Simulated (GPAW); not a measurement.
Crystal: Al3Cu.

```
Cu Al
1.0
     3.92415    0.00000    0.00000
     0.00000    3.92415    0.00000
     0.00000    0.00000    3.92415
Cu Al
1 3
Cartesian
  0.0000 0.0000 0.0000
  1.9621 1.9621 0.0000
  1.9621 0.0000 1.9621
  0.0000 1.9621 1.9621
```

The cell comes from a database or a generator and needn't be the stable form of this composition.

- Program: GPAW 26.7.0
- Task: relaxation of cell and atoms
- Functional: PBEsol
- Dispersion: D3
- Potentials or basis: PAW data sets generated in the run's folder for this functional
- Cutoff: 600 eV
- Basis: pw
- k mesh: 7 × 7 × 7
- Occupations: fermi-dirac, width 0.05 eV
- Spin: no spin polarisation

At the start: pressure -4.5 GPa; volume 15.11 Å³/atom.

Problem. How do energy, volume and symmetry change on relaxing?

Solution. Over 4 steps the energy falls by 10.1 meV/atom and the volume is 14.42 Å³/atom (-4.6 %); space group Pm-3m (No. 221, to 0.05 Å).

The path:
```
step  energy change (eV)  largest force (eV/Å)  pressure (GPa)  volume (Å³)
   1              0.0000                0.0000           -4.48        60.43
   2             -0.0073                0.0000           -4.09        60.15
   3             -0.0403                0.0000            0.27        57.51
   4             -0.0405                0.0000           -0.01        57.66
```

Final structure:
```
Cu Al
1.0
     3.86340    0.00000    0.00000
     0.00000    3.86340    0.00000
     0.00000    0.00000    3.86340
Cu Al
1 3
Direct
  0.00000 0.00000 0.00000
  0.50000 0.50000 0.00000
  0.50000 0.00000 0.50000
  0.00000 0.50000 0.50000
```

Caveat: with this Cu data set, volumes or pressures lay over 1.5 % or 2 GPa off other programs in two to four cells of ten; the real-space grid changes only in steps as the cell moves; pairwise dispersion overbinds metals, which lowers pressure and volume.

Timing: the PBEsol+D3 cell relaxation behind this (4 atoms in its input) took 83 s of wall time on one thread of Arm Neoverse V1. The host was shared with other jobs, which can slow a run.
